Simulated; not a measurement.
# LaN (P6_3mc): further runs

Runs on LaN. Level: r2SCAN. Tasks: single point, equation of state.

All numbers are computed with an electronic-structure code; they aren't measurements. Logs are shortened: lines on timing, memory, paths and dates and some standing lists are left out, and cuts for length are marked.

## Step 1: The structure

The structure is hexagonal, space group P6_3mc (No. 186). The conventional cell has a = 4.136 Å, b = 4.136 Å, c = 5.923 Å, α = 90.00°, β = 90.00°, γ = 120.00°. Around La (site symmetry 3m) lie 4 N at 2.44 to 2.46 Å. N (site symmetry 3m) has 4 La at 2.44 to 2.46 Å as nearest neighbours.

The cell comes from a database or a generator and needn't be the stable form of this composition.

## Step 2: Single point, r2SCAN, 20.62 Å³/atom (volume scaled by 0.94)

Contents of input.yaml:

```yaml
crystal:
  lattice:
    - [4.0517861339, 0.0, 0.0]
    - [-2.025893067, 3.5089497227, 0.0]
    - [0.0, 0.0, 5.8016899283]
  atoms:
    - { symbol: La, position: [0.6666666667, 0.3333333333, 0.49754766] }
    - { symbol: La, position: [0.3333333333, 0.6666666667, 0.99754766] }
    - { symbol: "N", position: [0.6666666667, 0.3333333333, 0.91245234] }
    - { symbol: "N", position: [0.3333333333, 0.6666666667, 0.41245234] }
hamiltonian:
  xc: r2scan
  pseudopotentials: { kind: paw }
kpoints:
  mp_grid: { grid: [8, 8, 5] }
scf:
  occupations: { method: fermi_dirac, width: 0.05 }
output:
  forces: true
  stress: true
  eigenvalues: true
```

Potentials or basis: built-in PAW.

On the command line:

```bash
$ dft run input.yaml --threads 2 --pin off --max-ram 5632MiB --backend cpu --events-out ev --progress --plain --runs-dir out
```

The program printed:

```text
Warning: RAYON_NUM_THREADS=2 ignored (pool sized by the plan → 2); use --threads N
Engine: dft, aarch64-unknown-linux-gnu
Pseudopotentials: kind: paw
Pseudopotential: La, paw, valence charge 11, recommended cutoff 500 eV (meta_gga), La.paw
Pseudopotential: N, paw, valence charge 5, recommended cutoff 500 eV (meta_gga), N.paw
Functional definition: r2SCAN
  parameter k0 = 0.174
  parameter k1 = 0.065
  parameter a1 = 4.9479
  exchange = r2scan_x(k0 = k0, k1 = k1, a1 = a1)
  correlation = r2scan_c
Crystal: 4 atoms, lattice volume = 82.486 Å³
Basis set: ecut = 500 eV, 2115 PW (Γ), exchange–correlation on 120×120×180 points (64 copies of the dense FFT grid, shifted against one another)
Bands: 20, of which v1, the nominal top of the filled ones, is band 16 counted from 1 (15 counted from 0)
Symmetry: 12 space group operations
Space group: P63mc (ITA 186), of the structure as read, at distance tolerance 4.4e-5 Å
k-points: 30 of 320 (time reversal used)
Non-local potential: La, projectors of the file, l = 0: 3, l = 1: 2, l = 2: 2, l = 3: 3
Non-local potential: N, projectors of the file, l = 0: 2, l = 1: 2, l = 2: 1
PAW form: soft (Blöchl's): semilocal exchange-correlation on the pseudo side does not see the compensation charge
PAW frozen core: La, regenerated for the run's functional (the file was generated under x = pbe(κ = 0.804, μ = 0.2195149727645171), c = pbe(β = 0.06672455060314922))
PAW frozen core: N, regenerated for the run's functional (the file was generated under x = pbe(κ = 0.804, μ = 0.2195149727645171), c = pbe(β = 0.06672455060314922))
PAW one-centre angular grid: La, 974 points (default); XC on 160 Gauss nodes
PAW one-centre angular grid: N, 302 points (default); XC on 160 Gauss nodes
Initial density: superposition of atomic densities (neutral atoms: chi_scale 0, normalization atom), corrected by the library's trained network
Initial wavefunctions: pseudopotential atomic-orbital guess
Functional: x = r2scan, c = r2scan; τ floored in thin density (d = 2e-4 eV/Å³)
SCF iter   1: F=—  HF=-13304.764683 eV  |F-HF|=—  |Δ(HF+E_count)|=         —  Δρ=1.24e-2  dr2=1.95e-1  dr2_τ=1.92e-1  ethr=1.77e-3  ⟨swp⟩=6.0  Hψ=3209  notcnv=0
preconditioner: auto → Resta (q_TF=auto, 2.330 Å⁻¹)  ε∞=4.1  [insulator: Δε(μ)=1.481 eV  Ē_g=12.379 eV  σ=0.050 eV  W_gap=1.00  n_scr=22 (ndim 8)  ℏωp=21.6 eV  f_vac=0.000  D(μ)=0.00/eV (n_scr^D=0)  ε∞_Penn≈4.1]
SCF iter   2: F=—  HF=-13304.884240 eV  |F-HF|=—  |Δ(HF+E_count)|=   1.20e-1  Δρ=6.31e-3  dr2=1.69e-2  dr2_τ=7.37e-3  ethr=6.08e-4  ⟨swp⟩=4.7  Hψ=1583  notcnv=0
SCF iter   3: F=—  HF=-13304.881662 eV  |F-HF|=—  |Δ(HF+E_count)|=   2.58e-3  Δρ=2.50e-3  dr2=4.42e-3  dr2_τ=4.24e-4  ethr=5.30e-5  ⟨swp⟩=3.7  Hψ=1143  notcnv=0
SCF iter   4: F=—  HF=-13304.881280 eV  |F-HF|=—  |Δ(HF+E_count)|=   3.82e-4  Δρ=6.72e-4  dr2=2.33e-4  dr2_τ=2.80e-5  ethr=1.38e-5  ⟨swp⟩=3.2  Hψ=1191  notcnv=0
SCF iter   5: F=—  HF=-13304.881339 eV  |F-HF|=—  |Δ(HF+E_count)|=   5.90e-5  Δρ=1.75e-4  dr2=3.84e-5  dr2_τ=2.03e-6  ethr=7.28e-7  ⟨swp⟩=2.1  Hψ=1164  notcnv=0
SCF iter   6: F=—  HF=-13304.881338 eV  |F-HF|=—  |Δ(HF+E_count)|=   1.96e-6  Δρ=1.77e-5  dr2=2.55e-7  dr2_τ=1.15e-8  ethr=1.20e-7  ⟨swp⟩=2.0  Hψ=880  notcnv=0
SCF iter   7: F=-13304.881338 eV  HF=-13304.881338 eV  |F-HF|=2.31e-8  |Δ(HF+E_count)|=   1.83e-7  Δρ=5.89e-6  dr2=4.06e-8  dr2_τ=2.65e-9  ethr=3.13e-10  ⟨swp⟩=6.6  Hψ=3033  notcnv=0
SCF 1 converged in 7 iterations: F = -13304.881338 eV  dr2 = 4.06e-8
SCF converged after 7 iterations
Free energy (F): -13304.881338 eV
Harris-Foulkes:  -13304.881338 eV  (|F-HF|=2.31e-8)
Internal energy: -13304.881338 eV  (E = F + TS)
E sigma→0 (E₀):  -13304.881338 eV
Entropy (-TS):   -0.000000 eV (-0.000 meV/atom)
Fermi energy:    11.151119 eV
--- Per-component energies (eV) ---
  E_band       = -53.225901
  E_kinetic    = 651.536901
  E_local      = -1106.256939  (includes V_loc(G=0)·N_el)
  E_nonlocal   = 279.429990
  E_hartree    = 377.600033
  E_xc         = -387.499396
  E_vxc        = -495.930543  (∫ρ·V_xc dr)
  E_paw        = -11132.596655  (= ΣΔE_a)
  E_vpaw       = -163.958862  (= ΣTr[D̂ρ^β])
  E_aug_tail   = 0.000032  (compensation charges beyond the density's cutoff)
  E_vtau       = 26.750091  (kinetic-family band-sum trace: ∫τ·v_τ [+ j·A + Jᵃ·Aᵃ] dr)
  E_ewald      = -1987.173199
  E_core_change = 0.077896  (= ΣΔE_core)
  E_smearing   = -0.000000  (= −TS)
  E_closure    = 0.000000  (closes the sum)
  Σ components = -13304.881338   (vs F -13304.881338, Δ=0.00e0)
--- Forces (eV/Å), atoms counted from 1 ---
  atom   1  La    -0.00000000    -0.00000000    -0.13145148
  atom   2  La    -0.00000000     0.00000000    -0.13145148
  atom   3  N     -0.00000000     0.00000000     0.13142475
  atom   4  N      0.00000000    -0.00000000     0.13142475
  max |Σ_I F_I| component: 5.35e-5 eV/Å
--- Stress (GPa, compression-positive) ---
        7.282957      -0.000000       0.000000
       -0.000000       7.282957      -0.000000
        0.000000      -0.000000       6.707555
  P = ⅓ Tr σ = 7.0912 GPa (70.912 kbar)
--- Band table (eV; the first three rows and the last of 30) ---
  k-point 0: bands = ["-21.7787", "-21.4890", "-6.6190", "-5.0056", "-5.0056", "-4.6589", "-4.6589", "-4.5035", "-2.5106", "-1.9822", "7.5825", "7.5825", "8.3571", "8.3571", "8.5066", "9.9288", "11.7756", "13.4751", "13.4752", "13.9702"]
  k-point 1: bands = ["-21.7519", "-21.5176", "-6.4886", "-4.9735", "-4.9735", "-4.8695", "-4.6931", "-4.6931", "-2.2277", "-1.9118", "7.6282", "7.6282", "8.2283", "8.2502", "8.2502", "9.4211", "12.1138", "13.6754", "13.6754", "13.7467"]
  k-point 2: bands = ["-21.6811", "-21.5916", "-6.1101", "-5.5296", "-4.8885", "-4.8885", "-4.7814", "-4.7814", "-1.8669", "-1.7969", "7.7738", "7.7738", "8.0087", "8.0087", "8.0489", "8.5238", "12.6923", "13.2633", "14.0825", "14.0825"]
  k-point 29: bands = ["-21.5395", "-21.5270", "-7.0070", "-6.9685", "-5.4404", "-5.2494", "-4.8294", "-4.7582", "-0.4574", "-0.4490", "7.8800", "7.9466", "8.7435", "8.7789", "9.1613", "9.7618", "12.4895", "12.7388", "14.1866", "14.3556"]
```

It took 8.9 s on 2 threads of Arm Neoverse V1, shared host; peak memory 0.48 GiB.

Results:

| Quantity | Value |
| --- | --- |
| Free energy | -13304.8813 eV |
| Pressure | 7.1 GPa |
| Largest force | 0.131 eV/Å |
| Band gap on the k mesh | 1.34 eV, indirect (least direct gap 1.74 eV) |

Caveat: the magnetic or orbital state may not be the lowest; odd divisions of the mesh miss points on the zone boundary, where band edges often lie, so the gap on the mesh can be too wide; spin-orbit coupling is left out, which moves the levels of the heavy elements; the PAW data sets come from PBE, with cores solved anew for the run's functional, which leaves a small shift of forces and pressure.

## Step 3: Single point, r2SCAN, 21.06 Å³/atom (volume scaled by 0.96)

Changes to input.yaml since step 2:

```diff
@@ -2,5 +2,5 @@
   lattice:
-    - [4.0517861339, 0.0, 0.0]
-    - [-2.025893067, 3.5089497227, 0.0]
-    - [0.0, 0.0, 5.8016899283]
+    - [4.0803207792, 0.0, 0.0]
+    - [-2.0401603896, 3.5336614504, 0.0]
+    - [0.0, 0.0, 5.8425482458]
   atoms:
```

Potentials or basis: built-in PAW.

On the command line:

```bash
$ dft run input.yaml --threads 2 --pin off --max-ram 5632MiB --backend cpu --events-out ev --progress --plain --runs-dir out
```

It took 9 s on 2 threads of Arm Neoverse V1, shared host; peak memory 0.48 GiB.

The run converged. Its results:

| Property | Result |
| --- | --- |
| Free energy | -13304.9449 eV |
| Pressure | 4.6 GPa |
| Largest force | 0.093 eV/Å |
| Band gap on the k mesh | 1.38 eV, indirect (least direct gap 1.82 eV) |

Caveat: the magnetic or orbital state may not be the lowest; odd divisions of the mesh miss points on the zone boundary, where band edges often lie, so the gap on the mesh can be too wide; spin-orbit coupling is left out, which moves the levels of the heavy elements; the PAW data sets come from PBE, with cores solved anew for the run's functional, which leaves a small shift of forces and pressure.

## Step 4: Single point, r2SCAN, 21.50 Å³/atom (volume scaled by 0.98)

Changes to input.yaml since step 3:

```diff
@@ -2,5 +2,5 @@
   lattice:
-    - [4.0803207792, 0.0, 0.0]
-    - [-2.0401603896, 3.5336614504, 0.0]
-    - [0.0, 0.0, 5.8425482458]
+    - [4.1084618118, 0.0, 0.0]
+    - [-2.0542309059, 3.5580322995, 0.0]
+    - [0.0, 0.0, 5.8828429553]
   atoms:
```

On the command line:

```bash
$ dft run input.yaml --threads 2 --pin off --max-ram 5632MiB --backend cpu --events-out ev --progress --plain --runs-dir out
```

It took 9.3 s on 2 threads of Arm Neoverse V1, shared host; peak memory 0.48 GiB.

It converged, with:

```yaml
Free_energy: -13304.9821 eV
Pressure: 2.3 GPa
Largest_force: 0.057 eV/Å
Band_gap_on_the_k_mesh: 1.42 eV, indirect (least direct gap 1.88 eV)
```

Caveat: the magnetic or orbital state may not be the lowest; odd divisions of the mesh miss points on the zone boundary, where band edges often lie, so the gap on the mesh can be too wide; spin-orbit coupling is left out, which moves the levels of the heavy elements; the PAW data sets come from PBE, with cores solved anew for the run's functional, which leaves a small shift of forces and pressure.

## Step 5: Single point, r2SCAN, 21.94 Å³/atom

Changes to input.yaml since step 4:

```diff
@@ -2,5 +2,5 @@
   lattice:
-    - [4.1084618118, 0.0, 0.0]
-    - [-2.0542309059, 3.5580322995, 0.0]
-    - [0.0, 0.0, 5.8828429553]
+    - [4.136222531, 0.0, 0.0]
+    - [-2.0681112655, 3.5820737876, 0.0]
+    - [0.0, 0.0, 5.9225931]
   atoms:
```

On the command line:

```bash
$ dft run input.yaml --threads 2 --pin off --max-ram 5632MiB --backend cpu --events-out ev --progress --plain --runs-dir out
```

It took 9.5 s on 2 threads of Arm Neoverse V1, shared host; peak memory 0.51 GiB.

Results (log left out):

```
Free energy            : -13304.9954 eV
Pressure               : 0.2 GPa
Largest force          : 0.023 eV/Å
Band gap on the k mesh : 1.45 eV, indirect (least direct gap 1.93 eV)
```

Caveat: the magnetic or orbital state may not be the lowest; odd divisions of the mesh miss points on the zone boundary, where band edges often lie, so the gap on the mesh can be too wide; spin-orbit coupling is left out, which moves the levels of the heavy elements; the PAW data sets come from PBE, with cores solved anew for the run's functional, which leaves a small shift of forces and pressure.

## Step 6: Single point, r2SCAN, 22.38 Å³/atom (volume scaled by 1.02)

Changes to input.yaml since step 5:

```diff
@@ -2,5 +2,5 @@
   lattice:
-    - [4.136222531, 0.0, 0.0]
-    - [-2.0681112655, 3.5820737876, 0.0]
-    - [0.0, 0.0, 5.9225931]
+    - [4.1636155315, 0.0, 0.0]
+    - [-2.0818077657, 3.6057968219, 0.0]
+    - [0.0, 0.0, 5.9618167139]
   atoms:
```

Potentials or basis: built-in PAW.

On the command line:

```bash
$ dft run input.yaml --threads 2 --pin off --max-ram 5632MiB --backend cpu --events-out ev --progress --plain --runs-dir out
```

Run time: 9.7 s. Hardware: 2 threads of Arm Neoverse V1, shared host; peak memory 0.51 GiB.

The run converged. Its results:

```
Free energy            : -13304.9869 eV
Pressure               : -1.7 GPa
Largest force          : 0.009 eV/Å
Band gap on the k mesh : 1.47 eV, indirect (least direct gap 1.94 eV)
```

Caveat: the magnetic or orbital state may not be the lowest; odd divisions of the mesh miss points on the zone boundary, where band edges often lie, so the gap on the mesh can be too wide; spin-orbit coupling is left out, which moves the levels of the heavy elements; the PAW data sets come from PBE, with cores solved anew for the run's functional, which leaves a small shift of forces and pressure.

## Step 7: Single point, r2SCAN, 22.82 Å³/atom (volume scaled by 1.04)

Changes to input.yaml since step 6:

```diff
@@ -2,5 +2,5 @@
   lattice:
-    - [4.1636155315, 0.0, 0.0]
-    - [-2.0818077657, 3.6057968219, 0.0]
-    - [0.0, 0.0, 5.9618167139]
+    - [4.1906527536, 0.0, 0.0]
+    - [-2.0953263768, 3.6292117431, 0.0]
+    - [0.0, 0.0, 6.0005308943]
   atoms:
```

On the command line:

```bash
$ dft run input.yaml --threads 2 --pin off --max-ram 5632MiB --backend cpu --events-out ev --progress --plain --runs-dir out
```

Wall time 9.7 s (2 threads of Arm Neoverse V1, shared host); peak memory 0.51 GiB.

Results (log left out):

```
Free energy            : -13304.9586 eV
Pressure               : -3.4 GPa
Largest force          : 0.040 eV/Å
Band gap on the k mesh : 1.49 eV, indirect (least direct gap 1.96 eV)
```

Caveat: the magnetic or orbital state may not be the lowest; odd divisions of the mesh miss points on the zone boundary, where band edges often lie, so the gap on the mesh can be too wide; spin-orbit coupling is left out, which moves the levels of the heavy elements; the PAW data sets come from PBE, with cores solved anew for the run's functional, which leaves a small shift of forces and pressure.

## Step 8: Single point, r2SCAN, 23.25 Å³/atom (volume scaled by 1.06)

Changes to input.yaml since step 7:

```diff
@@ -2,5 +2,5 @@
   lattice:
-    - [4.1906527536, 0.0, 0.0]
-    - [-2.0953263768, 3.6292117431, 0.0]
-    - [0.0, 0.0, 6.0005308943]
+    - [4.217345529, 0.0, 0.0]
+    - [-2.1086727645, 3.6523283647, 0.0]
+    - [0.0, 0.0, 6.0387518667]
   atoms:
```

On the command line:

```bash
$ dft run input.yaml --threads 2 --pin off --max-ram 5632MiB --backend cpu --events-out ev --progress --plain --runs-dir out
```

Wall time 9.8 s (2 threads of Arm Neoverse V1, shared host); peak memory 0.51 GiB.

The run converged. Its results:

```
Free energy            : -13304.9125 eV
Pressure               : -5.0 GPa
Largest force          : 0.068 eV/Å
Band gap on the k mesh : 1.51 eV, indirect (least direct gap 1.97 eV)
```

Caveat: the magnetic or orbital state may not be the lowest; odd divisions of the mesh miss points on the zone boundary, where band edges often lie, so the gap on the mesh can be too wide; spin-orbit coupling is left out, which moves the levels of the heavy elements; the PAW data sets come from PBE, with cores solved anew for the run's functional, which leaves a small shift of forces and pressure.

## Step 9: Equation of state, r2SCAN

Potentials or basis: built-in PAW.

No new run: the results of the series are fitted here.

What came out:

```yaml
Equilibrium_volume: 21.98 Å³/atom
Bulk_modulus_at_fixed_shape_and_positions: 98 GPa
Pressure_derivative_of_the_bulk_modulus: 3.9
```

Energy against volume, from the lowest point:
| volume (Å³/atom) | energy (meV/atom) |
| --- | --- |
| 20.621 | 28.51 |
| 21.060 | 12.61 |
| 21.499 | 3.31 |
| 21.938 | 0.00 |
| 22.376 | 2.12 |
| 22.815 | 9.18 |
| 23.254 | 20.72 |

Caveat: the magnetic or orbital state may not be the lowest; the cell was scaled at fixed shape and fractional positions, which overstates the stiffness of a crystal with free parameters, most of all of layers and chains; the PAW data sets were made with another functional, which shifts forces and pressure a little.
